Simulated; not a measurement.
# BaMn2P2 (I4/mmm): band structure with LDA

Aim: the band structure of BaMn2P2 with LDA.

Everything below comes from runs of the program. Logs are shortened: lines on timing, memory, paths and dates and some standing lists are left out, and cuts for length are marked.

### Step 1. The crystal as given

It takes space group I4/mmm (No. 139, tetragonal). The conventional cell has a = 4.037 Å, b = 4.037 Å, c = 13.061 Å, α = 90.00°, β = 90.00°, γ = 90.00°. Around Ba (site symmetry 4/mmm) lie 8 P at 3.41 Å and 8 Mn at 3.84 Å. Around Mn (site symmetry -4m2) lie 4 P at 2.46 Å. P (site symmetry 4mm) is surrounded by 4 Mn at 2.46 Å.

### Step 2. Band structure, LDA, collinear spin, ferromagnetic start

input.yaml

```yaml
crystal:
  lattice:
    - [-2.0185, 2.0185, 6.5305]
    - [2.0185, -2.0185, 6.5305]
    - [2.0185, 2.0185, -6.5305]
  atoms:
    - { symbol: Ba, position: [0.0, 0.0, 0.0] }
    - { symbol: Mn, position: [0.25, 0.75, 0.5], spin: 4.0 }
    - { symbol: Mn, position: [0.75, 0.25, 0.5], spin: 4.0 }
    - { symbol: P, position: [0.643, 0.643, 0.0] }
    - { symbol: P, position: [0.357, 0.357, 0.0] }
hamiltonian:
  xc: lda
  pseudopotentials: { kind: paw }
magnetization:
  spin_polarized: true
kpoints:
  mp_grid: { grid: [9, 9, 9] }
  band_path:
    path:
      - [[0.0, 0.0, 0.0], [-0.5, 0.5, 0.0], [-0.5, 0.5, -0.0477677345], [-0.2738838672, 0.2738838672, -0.2738838672], [0.0, 0.0, 0.0], [0.5, 0.5, -0.5], [0.2738838672, 0.7261161328, -0.7261161328], [0.0, 0.5, -0.5], [-0.25, 0.75, -0.25], [0.0477677345, 0.9522322655, -0.5], [0.5, 0.5, -0.5]]
      - [[-0.5, 0.5, 0.0], [-0.25, 0.75, -0.25]]
    npoints: 14
scf:
  occupations: { method: fermi_dirac, width: 0.05 }
  n_extra_bands: 12
output:
  forces: true
  stress: true
  eigenvalues: true
  fatbands: true
```

Potentials or basis: built-in PAW.

Run with:

```bash
> dft run input.yaml --threads 2 --pin off --max-ram 5120MiB --backend cpu --events-out ev --progress --plain --runs-dir out
```

Log:

```text
Warning: RAYON_NUM_THREADS=2 ignored (pool sized by the plan → 2); use --threads N
basis.fft_grid_basis auto: the FFT boxes are laid along the combinations [[1, 0, 1], [0, 1, 1], [0, 0, 1]] of the cell's own vectors, 4.037, 4.037 and 7.127 Å long. The dense box has 27×27×48 points. Along the cell's own vectors, as sized, it would have 48×48×48, 3.16 times as many. Of the 16 symmetry operations that the crystal satisfies within crystal.symmetry.tolerance (time reversal apart; of a slab, those that keep its plane) the dense box along the cell's own vectors carries 16, and the one as laid loses 12 of those. basis.fft_grid_basis: typed keeps the cell's own vectors: state it where this run's energies or levels are differenced outside the engine with another run's, or held beside a run that keeps those vectors.
scf.n_extra_bands = 12 over 25 filled bands (N_el = 50.0): the run solves 37 bands
Engine: dft, aarch64-unknown-linux-gnu
Pseudopotentials: kind: paw
Pseudopotential: Ba, paw, valence charge 10, recommended cutoff 420 eV (normal), Ba.paw
Pseudopotential: Mn, paw, valence charge 15, recommended cutoff 420 eV (normal), Mn.paw
Pseudopotential: P, paw, valence charge 5, recommended cutoff 420 eV (normal), P.paw
Functional definition: SPW92
  exchange = slater_x
  correlation = pw_c
Crystal: 5 atoms, lattice volume = 106.430 Å³
Basis set: ecut = 420 eV, 2073 PW (Γ), FFT grids on a1+a3, a2+a3, a3
Bands: 37, of which v1, the nominal top of the filled ones, is band 25 counted from 1 (24 counted from 0)
Symmetry: 16 space group operations
Space group: I4/mmm (ITA 139), of the structure as read, at distance tolerance 4.7e-5 Å
Magnetic group: BNS 139.531 (UNI 1191), of the structure as read, at distance tolerance 4.7e-5 Å
k-points: 75 of 729
Non-local potential: Ba, projectors of the file, l = 0: 3, l = 1: 2, l = 2: 2, l = 3: 2
Non-local potential: Mn, projectors of the file, l = 0: 3, l = 1: 2, l = 2: 3, l = 3: 1
Non-local potential: P, projectors of the file, l = 0: 2, l = 1: 2, l = 2: 2
PAW form: soft (Blöchl's): semilocal exchange-correlation on the pseudo side does not see the compensation charge
PAW frozen core: Ba, regenerated for the run's functional, and the local potential with it (the file was generated under x = pbe(κ = 0.804, μ = 0.2195149727645171), c = pbe(β = 0.06672455060314922))
PAW frozen core: Mn, regenerated for the run's functional, and the local potential with it (the file was generated under x = pbe(κ = 0.804, μ = 0.2195149727645171), c = pbe(β = 0.06672455060314922))
PAW frozen core: P, regenerated for the run's functional, and the local potential with it (the file was generated under x = pbe(κ = 0.804, μ = 0.2195149727645171), c = pbe(β = 0.06672455060314922))
PAW one-centre angular grid: Ba, 194 points (default); XC on 64 Gauss nodes
PAW one-centre angular grid: Mn, 590 points (default); XC on 64 Gauss nodes
PAW one-centre angular grid: P, 110 points (default); XC on 64 Gauss nodes
Initial density: superposition of atomic densities (chi_scale 0.1, normalization cell, long waves kept (reshape's long-wave potential 0.04 eV rms))
[... 23 lines left out ...]
NSCF: frozen V_eff on 156 k-points
SCF converged after 13 iterations
Magnetization: 3.9517 μB (26.9759 up, 23.0241 down)
Absolute magnetization: 4.5455 μB (∫|ρ↑−ρ↓|, with the PAW one-centre terms)
Spin contamination: 0.1725 ħ² per cell (⟨S²⟩ above its minimum at these occupations)
Per-site moments (μB) at R_I (Å): [(-0.015468602464689568, 1.4071676597229963), (1.9790399134514698, 1.0127210174419088), (1.9790399134514698, 1.0127210174419088), (-0.08927125913723974, 1.0127210174419088), (-0.08927125913723995, 1.0127210174419088)]
Free energy (F): -14916.573234 eV
Harris-Foulkes:  -14916.573234 eV  (|F-HF|=8.66e-10)
Internal energy: -14916.534769 eV  (E = F + TS)
E sigma→0 (E₀):  -14916.554002 eV
Entropy (-TS):   -0.038464 eV (-7.693 meV/atom)
Fermi energy:    9.926522 eV
--- Per-component energies (eV) ---
  E_band       = -614.404875
  E_kinetic    = 914.457772
  E_local      = -6472.279280  (includes V_loc(G=0)·N_el)
  E_nonlocal   = 622.390068
  E_hartree    = 2760.780268
  E_xc         = -512.557469
  E_vxc        = -544.984872  (∫ρ·V_xc dr)
  E_paw        = -8623.812000  (= ΣΔE_a)
  E_vpaw       = -655.546833  (= ΣTr[D̂ρ^β])
  E_aug_tail   = -0.000016  (compensation charges beyond the density's cutoff)
  E_ewald      = -3606.799236
  E_core_change = 1.285125  (= ΣΔE_core)
  E_smearing   = -0.038464  (= −TS)
  E_closure    = 0.000000  (closes the sum)
  Σ components = -14916.573234   (vs F -14916.573234, Δ=0.00e0)
--- Forces (eV/Å), atoms counted from 1 ---
  atom   1  Ba     0.00000000     0.00000000     0.00000000
  atom   2  Mn    -0.00000000     0.00000000     0.00000000
  atom   3  Mn    -0.00000000    -0.00000000     0.00000000
  atom   4  P      0.00000000     0.00000000     2.02916665
  atom   5  P      0.00000000     0.00000000    -2.02916665
  max |Σ_I F_I| component: 4.44e-16 eV/Å
--- Stress (GPa, compression-positive) ---
      -18.923330       0.000000       0.000000
        0.000000     -18.923330      -0.000000
        0.000000      -0.000000     -14.180781
  P = ⅓ Tr σ = -17.3425 GPa (-173.425 kbar)
--- Band table (eV; the first three rows and the last of 150) ---
  k-point 0 ↑: bands = ["-69.5384", "-69.5209", "-38.6903", "-38.6903", "-38.6279", "-38.6083", "-38.6031", "-38.6031", "-18.0039", "-3.3550", "-2.9511", "-2.9511", "-1.2917", "0.2816", "4.9587", "6.2761", "6.4399", "6.4399", "7.3009", "7.3144", "7.3144", "8.4318", "8.5721", "9.0832", "9.3403", "9.3403", "10.0231", "10.3839", "11.4407", "11.5566", "11.5566", "12.3327", "13.5489", "13.9323", "14.2525", "14.9029", "14.9029"]
  k-point 1 ↑: bands = ["-69.5373", "-69.5219", "-38.6916", "-38.6792", "-38.6267", "-38.6147", "-38.6095", "-38.6021", "-17.9918", "-3.3031", "-3.1026", "-3.0240", "-1.0608", "0.2259", "5.1914", "6.1880", "6.3678", "6.5064", "6.9144", "7.3470", "7.4038", "8.4777", "8.5575", "8.9676", "9.0998", "9.1434", "10.0993", "10.2980", "10.8484", "11.4098", "11.9395", "12.9623", "13.7372", "13.9768", "14.5395", "14.6815", "14.9998"]
  k-point 2 ↑: bands = ["-69.5347", "-69.5245", "-38.6949", "-38.6509", "-38.6439", "-38.6238", "-38.6123", "-38.5996", "-17.9614", "-3.3491", "-3.2018", "-3.1807", "-0.6021", "0.1309", "5.3427", "6.0837", "6.0959", "6.6568", "6.6887", "7.2693", "7.6168", "8.3996", "8.4421", "8.6510", "8.7303", "8.8525", "10.0555", "10.1532", "10.4364", "11.0633", "12.8948", "12.9420", "13.6168", "14.2487", "14.2613", "14.5098", "15.3277"]
  k-point 74 ↓: bands = ["-67.4089", "-67.3910", "-36.6574", "-36.6572", "-36.5671", "-36.5669", "-36.4888", "-36.4680", "-18.0061", "-3.4498", "-3.0772", "-2.9484", "-0.5989", "-0.2630", "6.0342", "6.3593", "7.1095", "7.1359", "7.5340", "7.7316", "8.5610", "9.3582", "9.6330", "10.5802", "10.9813", "11.0823", "11.0948", "11.5993", "11.6189", "12.1211", "12.3864", "13.9061", "13.9918", "14.1071", "14.2721", "14.6773", "15.1349"]
```

bands.tsv:

```text
[... 178 lines left out ...]
```

Wall time 75 s (2 threads of Arm Neoverse V1, shared host); peak memory 0.75 GiB.

What came out:

```yaml
Free_energy: -14916.5732 eV
Pressure: -17.3 GPa
Largest_force: 2.029 eV/Å
Band_gap_on_the_k_mesh: none (metal or under the smearing width)
Net_moment: 3.95 μB per cell
Absolute_moment: 4.55 μB per cell
Site_moments: Ba -0.02; Mn +1.98; P -0.09 μB
```

Forces on the atoms (eV/Å):
```
Ba   0.000  0.000  0.000
Mn   0.000  0.000  0.000
Mn   0.000  0.000  0.000
P    0.000  0.000  2.029
P    0.000  0.000 -2.029
```

Stress tensor (GPa, compression positive):
```
-18.92   0.00   0.00
  0.00 -18.92   0.00
  0.00   0.00 -14.18
```

Levels at the corners of the path, in eV from the Fermi level:
Spin up:
| point | band 23 | band 24 | band 25 | band 26 | band 27 | band 28 | band 29 | band 30 | band 31 | band 32 |
| --- | --- | --- | --- | --- | --- | --- | --- | --- | --- | --- |
| Γ | -1.35 | -0.84 | -0.59 | -0.59 | 0.10 | 0.46 | 1.51 | 1.63 | 1.63 | 2.41 |
| X | -1.98 | -1.68 | -1.35 | -1.05 | -1.05 | -0.98 | 0.22 | 0.34 | 2.92 | 3.78 |
| Y | -1.97 | -1.63 | -1.36 | -1.06 | -1.01 | -0.95 | 0.25 | 0.34 | 3.01 | 3.89 |
| S | -1.56 | -1.51 | -1.46 | -1.19 | 0.02 | 0.47 | 0.98 | 1.30 | 1.49 | 2.81 |
| Γ | -1.35 | -0.84 | -0.59 | -0.59 | 0.10 | 0.46 | 1.51 | 1.63 | 1.63 | 2.41 |
| Z | -1.03 | -0.84 | -0.58 | -0.40 | -0.40 | 0.10 | 0.94 | 1.48 | 1.48 | 2.89 |
| S1 | -1.56 | -1.51 | -1.46 | -1.19 | 0.02 | 0.47 | 0.98 | 1.30 | 1.49 | 2.81 |
| N | -1.65 | -1.63 | -1.42 | -1.35 | 0.25 | 0.45 | 0.49 | 1.20 | 2.04 | 2.92 |
| P | -1.96 | -1.73 | -1.18 | -1.18 | -1.05 | -1.05 | 0.29 | 0.29 | 3.48 | 3.73 |
| Y1 | -1.97 | -1.63 | -1.36 | -1.06 | -1.01 | -0.95 | 0.25 | 0.34 | 3.01 | 3.89 |
| Z | -1.03 | -0.84 | -0.58 | -0.40 | -0.40 | 0.10 | 0.94 | 1.48 | 1.48 | 2.89 |
| X | -1.98 | -1.68 | -1.35 | -1.05 | -1.05 | -0.98 | 0.22 | 0.34 | 2.92 | 3.78 |
| P | -1.96 | -1.73 | -1.18 | -1.18 | -1.05 | -1.05 | 0.29 | 0.29 | 3.48 | 3.73 |
Spin down:
```tsv
point	band 20	band 21	band 22	band 23	band 24	band 25	band 26	band 27
Γ	-2.32	-1.42	-0.24	0.13	0.45	0.99	0.99	1.30
X	-1.63	-1.19	-0.83	-0.63	-0.62	0.36	0.62	0.82
Y	-1.76	-1.15	-0.78	-0.59	-0.58	0.38	0.63	0.82
S	-2.47	-0.52	-0.27	-0.10	0.09	0.23	0.37	0.95
Γ	-2.32	-1.42	-0.24	0.13	0.45	0.99	0.99	1.30
Z	-2.15	-1.42	-0.59	-0.49	0.67	1.16	1.16	1.26
S1	-2.47	-0.52	-0.27	-0.10	0.09	0.23	0.37	0.95
N	-2.45	-0.35	-0.27	-0.04	-0.02	0.13	0.22	1.05
P	-1.77	-0.96	-0.73	-0.72	-0.72	0.48	0.48	0.82
Y1	-1.76	-1.15	-0.78	-0.59	-0.58	0.38	0.63	0.82
Z	-2.15	-1.42	-0.59	-0.49	0.67	1.16	1.16	1.26
X	-1.63	-1.19	-0.83	-0.63	-0.62	0.36	0.62	0.82
P	-1.77	-0.96	-0.73	-0.72	-0.72	0.48	0.48	0.82
```

Caveat: the magnetic or orbital state may not be the lowest; so large a pressure means that the cell lies far from this level's equilibrium, or that cutoff or potentials fall short; spin-orbit coupling is left out, which moves the levels of the heavy elements; only a ferromagnetic start was run, and an antiferromagnetic order may lie lower in energy; the PAW data sets come from PBE, with cores solved anew for the run's functional, which leaves a small shift of forces and pressure; forces of over 1 eV/Å show positions far from the minimum, so gaps and moduli don't describe the material at rest.
